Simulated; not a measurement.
Theory: DFT PBE, scalar-relativistic, plane waves, PAW. All cells share a 420 eV cutoff and Γ-centred k meshes spaced at most about 0.3 Å⁻¹ (2π included). No spin polarisation.

Each guess is relaxed in cell and atoms at zero pressure, on a coarse mesh first where it starts far from rest and then on a converged one. The steps can't lower the symmetry of the start, but it can rise. Energies are static (0 K, no zero-point motion).

Two unrelaxed guesses for BaS:

A.

```
Ba S
1.0
     5.00882    0.00000    0.00000
    -2.50441    4.33777    0.00000
     0.00000    0.00000    8.24109
Ba S
2 2
Direct
  0.33333 0.66667 0.37313
  0.66667 0.33333 0.87313
  0.33333 0.66667 0.00000
  0.66667 0.33333 0.50000
```

B.

```
Ba S
1.0
     5.16683    0.00000    0.00000
    -2.58341    4.47460    0.00000
     0.00000    0.00000    3.40982
Ba S
1 1
Direct
  0.00000 0.00000 0.50000
  0.66667 0.33333 0.00000
```

Question: Where do they end, and which end is lower?

Answer: A ends lower, by 37 meV/atom. A: P6_3mc at 44.8 Å³/atom → P6_3/mmc at 40.0 Å³/atom; B: P-6m2 at 39.4 Å³/atom → P-6m2 (tungsten carbide type) at 32.8 Å³/atom. Counting S atoms around Ba (those within 1.25 times the shortest such distance or 1.15 times the sum of covalent radii), the end of A has Ba 5 and the end of B has Ba 6. End of A. Conventional cell: a = 5.381 Å, c = 6.384 Å. Ba has 5 S at 3.11–3.19 Å; S is surrounded by 5 Ba at 3.11–3.19 Å. End of B. Conventional cell: a = 4.365 Å, c = 3.978 Å. Ba has 6 S at 3.21 Å; S has 6 Ba at 3.21 Å.

Shaken at random and relaxed again, the end of A came back. Shaken at random and relaxed again, the end of B came back. Neither end is the lowest form computed: that has the rock salt type, space group Fm-3m (No. 225), is reached from a cell as deposited in COD and lies 100 meV/atom below the better end. Some structure types and database cells were kept out of the candidates from the start, so a known form may be missing.
